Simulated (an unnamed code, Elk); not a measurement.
# unnamed-code LAPW against Elk on TiPd

```
Ti Pd
1.0
     3.18000    0.00000    0.00000
     0.00000    3.18000    0.00000
     0.00000    0.00000    3.18000
Ti Pd
1 1
Direct
  0.50000 0.50000 0.50000
  0.00000 0.00000 0.00000
```

Atoms are numbered in the order listed.

The cell is COD entry 1523469, as deposited and not checked against the literature; nothing was relaxed.

Spin polarisation is left out, and whether a magnetic state lies lower isn't shown here.

Methods: DFT, PBE, all-electron LAPW, scalar-relativistic (unnamed code); DFT, PBE, all-electron APW+lo, Dirac cores, scalar-relativistic bands (Elk 11.2.3 with local patches).

For LAPW: a Γ-centred 13×13×13 k mesh, Fermi–Dirac smearing of 0.08 eV, basis error target 0.5 meV/atom, no spin polarisation. Elk uses a Γ-centred 9×9×9 k mesh, Fermi–Dirac smearing of 0.0544 eV, R·Kmax = 8 on the mean sphere radius, lmax = 10.

Levels are in eV from the Fermi level of each run, named by the unnamed code's filling and matched by band index.

```json
{"quantity": "third level below zero at R (0.500, 0.500, 0.500)", "unnamed code": "-1.663", "Elk": "-1.710", "difference": "-0.047"}
{"quantity": "lowest empty level at R (0.500, 0.500, 0.500)", "unnamed code": "2.309", "Elk": "2.275", "difference": "-0.034"}
{"quantity": "third level below zero at M (0.500, 0.500, 0.000)", "unnamed code": "-3.922", "Elk": "-3.973", "difference": "-0.051"}
{"quantity": "highest filled level at M (0.500, 0.500, 0.000)", "unnamed code": "-0.720", "Elk": "-0.770", "difference": "-0.050"}
{"quantity": "lowest empty level at M (0.500, 0.500, 0.000)", "unnamed code": "0.480", "Elk": "0.423", "difference": "-0.057"}
{"quantity": "third empty level at M (0.500, 0.500, 0.000)", "unnamed code": "0.870", "Elk": "0.829", "difference": "-0.041"}
{"quantity": "third level below zero at X (0.000, 0.500, 0.000)", "unnamed code": "-2.613", "Elk": "-2.660", "difference": "-0.047"}
{"quantity": "highest filled level at X (0.000, 0.500, 0.000)", "unnamed code": "-0.555", "Elk": "-0.607", "difference": "-0.052"}
{"quantity": "lowest empty level at X (0.000, 0.500, 0.000)", "unnamed code": "0.369", "Elk": "0.341", "difference": "-0.028"}
```

Q: How closely do the listed levels (all under 8 eV) agree, and where least?

A: On average within 45 meV; the largest difference is 57 meV, for the lowest empty level at M (0.500, 0.500, 0.000). Mesh, smearing or basis can differ between the runs, so the differences give a measure of numerical error and don't rank the programs.

Wall-clock times with 2 atoms in the input: unnamed code, 35 s on one thread of Arm Neoverse V2. The hosts were shared, and the unnamed code was a development build.
